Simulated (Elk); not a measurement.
**N K-edge absorption of VN**

```yaml
crystal:
  lattice:
    - [0.00000, 2.06400, 2.06400]
    - [2.06400, 0.00000, 2.06400]
    - [2.06400, 2.06400, 0.00000]
  atoms:
    - { symbol: V, position: [0.00000, 0.00000, 0.00000] }
    - { symbol: N, position: [0.50000, 0.50000, 0.50000] }
```

Atoms are numbered in the order listed.

The cell comes from COD entry 9008765, which wasn't checked; take it as a given geometry.

Level of theory: DFT, PBE, all-electron APW+lo, Dirac cores, scalar-relativistic bands (Elk 11.2.3 with local patches).

Settings: a Γ-centred 12×12×12 k mesh, Fermi–Dirac smearing of 0.272 eV, R·Kmax = 8 on the mean sphere radius, lmax = 10, spin-polarised from start moments V1 up (the moments died away, and the run ended non-magnetic); no run of a second program bears this one out, and levels, gaps and moments can depend on Elk's basis and start.

The N 1s shell is put among the bands by a local orbital, and Im ε is summed over dipole transitions between independent particles: no core hole and no many-body shifts, Lorentzian width 0.27 eV, then smoothed by a Gaussian of σ = 0.45 eV. The mean is that of the xx, yy and zz components. Energies count from the threshold (the core level to the lowest empty state), 378 eV on the Kohn–Sham scale; measured edges lie higher. Heights depend on the basis, and the smearing of the occupations adds weight just under the threshold. Peak positions grow less certain, by 1 to 2 eV, past some 12 eV over an onset, and fine ripples come from the finite k mesh.

Task: Where do the distinct peaks (prominence of 5 units or more within the range shown) of the orientation-averaged spectrum lie (height, with the largest as 100)?

Result: 1.4 eV (66), 4.0 eV (69), 13.2 eV (100).

Task: Tabulate the spectrum, scaled to 100 at the maximum of the mean.

Result: 
```
E − threshold (eV)  mean
              -1.4     4
              -0.8     9
              -0.2    21
               0.5    43
               1.1    64
               1.7    61
               2.4    53
               3.0    59
               3.6    67
               4.3    67
               4.9    47
               5.5    20
               6.2     9
               6.8    10
               7.5    16
               8.1    24
               8.7    30
               9.4    35
              10.0    38
              10.6    39
              11.3    37
              11.9    52
              12.5    85
              13.2   100
              13.8    78
              14.4    44
              15.1    23
              15.7    15
              16.3    14
              17.0    19
              17.6    29
```

Timing: the Elk run behind this (2 atoms in its input) took 16 min (wall time) on one thread (processor not recorded).
